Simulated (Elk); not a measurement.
The cell is COD entry 2310294, as deposited and not checked against the literature; nothing was relaxed.

A run on GdCu: DFT, AM05, all-electron APW+lo, Dirac cores, scalar-relativistic bands (Elk 11.2.3 with local patches). The input:

```
tasks
  0
  110
  115
  15
  195

xctype
  30

rgkmax
  8.0

gmaxvr
  16.0

lmaxapw
  10

lmaxo
  7

lmaxi
  3

nrmtscf
  2.0

nempty
  8

epspot
  1e-06

epsengy
  1e-05

maxscl
  120

hmaxvr
  6.0

lradstp
  4

swidth
  0.003

reducebf
  0.5

spinpol
  .true.

tforce
  .true.

sppath
  './'

avec
  6.61782088844 0.00000000000 0.00000000000
  0.00000000000 6.61782088844 0.00000000000
  0.00000000000 0.00000000000 6.61782088844

atoms
  2
  'Gd.in'
  1
  0.500000000000 0.500000000000 0.500000000000   0.000 0.000 -0.500
  'Cu.in'
  1
  0.000000000000 0.000000000000 0.000000000000   0.000 0.000 0.000

ngridk
  9 9 9
```

Sphere radii set in the species files: Gd 2.80, Cu 2.40 bohr.

Messages:

```
Error(init0): requested spin-polarised run with spin-unpolarised
 exchange-correlation functional
```

Problem. Did this run give a result to trust?

Solution. No result was made: Error(init0): requested spin-polarised run with spin-unpolarised exchange-correlation functional.

Cost: the Elk run behind this (2 atoms in its input) lasted 0.03 s of wall time on one thread (processor not recorded).
